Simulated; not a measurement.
**CuCl2: the effect of functional**

CuCl2:

```
Cu Cl
1.0
     4.60931    0.00000    0.00000
     0.00000    4.60931    0.00000
     0.00000    0.00000    4.40239
Cu Cl
1 2
Direct
  0.00000 0.00000 0.00000
  0.00000 0.50000 0.00000
  0.50000 0.00000 0.00000
```

Measurements of this composition are mostly on another form, of space group No. 12.

The cell isn't the ideal one: volume scaled by 1.06.

Alike in all runs:

| Item | Value |
| --- | --- |
| Program | unnamed code |
| Task | single point |
| Potentials or basis | built-in PAW |
| k mesh | 6 × 6 × 6 |
| Occupations | fermi-dirac, width 0.05 eV |
| Spin | no spin polarisation |

```csv
functional,cutoff,pressure (GPa)
LDA,420 eV (not typed: the program's choice for these potentials),-4.7
PBEsol,420 eV (not typed: the program's choice for these potentials),?
r2SCAN,500 eV (not typed: the program's choice for these potentials),-2.5
```

Problem. What does the run with functional PBEsol give?

Solution. Pressure -3.2 GPa.

Caveats: an odd number of electrons without spin polarisation forces a metal; a magnetic or distorted state may lie lower; the run has no spin polarisation; the PAW data sets come from PBE, with cores solved anew for the run's functional, which leaves a small shift of forces and pressure; this functional lacks dispersion, which binds the layers, so the pressure and a relaxed spacing across them are unreliable (some runs).

Wall-clock times with 3 atoms in the input: LDA single point, 3.7 s; PBEsol single point, 4.3 s; r2SCAN single point, 14 s. They ran on one thread of Intel Xeon at 2.3 GHz. Launch command: `dft run input.yaml --threads 1 --pin off --max-ram 3584MiB --backend cpu --events-out ev --progress --plain --runs-dir out`. This isn't a like-for-like benchmark. The hosts were shared, and the program was a development build.
